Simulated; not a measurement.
# KNbO3: the band gap up the ladder of functionals

An exercise on one series of results from a longer session: the logs are not shown, and one member is left open.

The runs shown are made with an electronic-structure code. PAW datasets, plane waves. Calculated at 0 K for a non-magnetic cell.

### The cell

The cell was relaxed beforehand with r2SCAN.

Space group P4mm (No. 99), tetragonal; a = 3.975 Å, c = 4.107 Å in the conventional setting, 12.98 Å³ an atom. 

The structure in full:

```xyz
5
Lattice="3.9752 0.0000 0.0000 0.0000 3.9752 0.0000 0.0000 0.0000 4.1073" Properties=species:S:1:pos:R:3 pbc="T T T"
K     0.0000    0.0000    0.0595
Nb    1.9876    1.9876    2.0423
O     1.9876    1.9876    0.1970
O     1.9876    0.0000    2.2227
O     0.0000    1.9876    2.2227
```

The first run:

Contents of input.yaml:

```yaml
crystal:
  lattice:
    - [3.9752400318, 0.0, 0.0]
    - [0.0, 3.9752400318, 0.0]
    - [0.0, 0.0, 4.1072937513]
  atoms:
    - { symbol: K, position: [0.0, 0.0, 0.0144838333] }
    - { symbol: Nb, position: [0.5, 0.5, 0.4972312471] }
    - { symbol: O, position: [0.5, 0.5, 0.0479570707] }
    - { symbol: O, position: [0.5, 0.0, 0.5411639245] }
    - { symbol: O, position: [0.0, 0.5, 0.5411639245] }
kpoints:
  mp_grid: { grid: [6, 6, 6] }
  band_path:
    path:
      - [[0.0, 0.0, 0.0], [1.903696530073e-51, 0.5, -3.955817963611e-67], [0.5, 0.5, -2.783868232573e-33], [0.0, 0.0, 0.0], [1.085832962279e-49, 2.037857708555e-83, 0.5], [1.085832962279e-49, 0.5, 0.5], [0.5, 0.5, 0.5], [1.085832962279e-49, 2.037857708555e-83, 0.5]]
      - [[1.903696530073e-51, 0.5, -3.955817963611e-67], [1.085832962279e-49, 0.5, 0.5]]
      - [[0.5, 0.5, -2.783868232573e-33], [0.5, 0.5, 0.5]]
    npoints: 10
hamiltonian:
  xc: pbe
scf:
  occupations: { method: fermi_dirac, width: 0.02 }
  n_extra_bands: 5
output:
  forces: true
  stress: true
  eigenvalues: true
```

Run with:

```sh
> dft run input.yaml --threads 4 --pin off --max-ram 7372MiB --backend cpu --events-out ev --progress --plain --runs-dir out
```

Among the steps run: Band structure with PBE; r2SCAN; HSE06; PBE+SOC at the same geometry; Single point with PBE0; LDA at the same geometry; DDH-PBE0 at the same geometry; r2SCANh.

One table of the session follows, with a row left open; its other results are not shown here.

| level | gap (eV) |
| --- | --- |
| PBE | 1.62 |
| r2SCAN | 2.00 |
| HSE06 | ? |
| PBE+SOC | 1.62 |
| PBE0 | 3.65 |
| LDA | 1.54 |
| DDH-PBE0 | 3.06 |
| r2SCANh | 2.77 |

Q: Estimate the row for HSE06 from the others.

As computed: gap (eV): 2.90. In the column «gap (eV)» it lies between r2SCANh (2.77) and DDH-PBE0 (3.06).

Meshes: PBE 6×6×6, r2SCAN 6×6×6, HSE06 4×4×4, PBE+SOC 6×6×6, PBE0 4×4×4, LDA 6×6×6, DDH-PBE0 4×4×4, r2SCANh 4×4×4

What this shows: The gap runs from 1.54 eV (LDA) to 3.65 eV (PBE0). Against HSE06, PBE is short by 1.28 eV, at 56 % of it, and r2SCAN 69 %. PBE0 lies 0.75 eV above HSE06, which differs from it by screening the long-range exchange.

Caveats from the session: Warnings in the runs' records: stress scf threshold loose, stress exchange threshold loose.

Run times: 8 timed runs behind this (inputs of 5 atoms) took 2.4 to 45 s of wall time each (median 24 s), on 4 threads of Arm Neoverse V1. Among them: LDA single point, 2.4 s; PBE band structure, 3.7 s; r2SCAN single point, 4.9 s; PBE0 single point, 34 s; HSE06 single point, 35 s; r2SCANh single point, 41 s. The times give a sense of scale, and aren't a controlled comparison. The hosts were shared with other jobs. The program was a development build.
